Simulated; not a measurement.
Space group Cmmm (No. 65). a = 3.223 Å, b = 4.652 Å, c = 4.453 Å, α = 90.00°, β = 90.00°, γ = 90.00°
```json
{"atom": "Ta", "site": "2c", "symmetry": "mmm", "x": "0.5000", "y": "0.0000", "z": "0.5000"}
{"atom": "Mo", "site": "2a", "symmetry": "mmm", "x": "0.0000", "y": "0.0000", "z": "0.0000"}
```

Equation of state of this TaMo structure (not necessarily the ground state), with shape and atoms relaxed at each volume where symmetry leaves them free. It has no gap at any of these volumes. Method: DFT r2SCAN, scalar-relativistic, plane waves, PAW.

Settings: cutoff 500 eV, Γ-centred mesh 16×16×10 on the computed 2-atom cell, Gaussian smearing of 0.10 eV; no spin polarisation.

```csv
V (Å³/atom),E − E(largest V) (meV/atom),P (GPa)
15.689,8.60,16.43
16.189,-28.41,7.57
16.690,-39.82,-0.01
17.191,-29.30,-6.51
17.691,0.00,-12.08
```

Q: Fit a third-order Birch–Murnaghan equation to E(V).

A: V0 = 16.69 Å³/atom, B0 = 233 GPa, B0' = 4.2.

Spin-orbit coupling is left out, which matters for the bands of heavy elements.

Wall times with 2 atoms in the input, where recorded: r2SCAN fixed-volume relaxation (4 runs), 1.7 to 2.3 min each; r2SCAN cell relaxation, 2.3 min. They ran on one thread (processor not recorded). This isn't a like-for-like benchmark. The program was a development build.
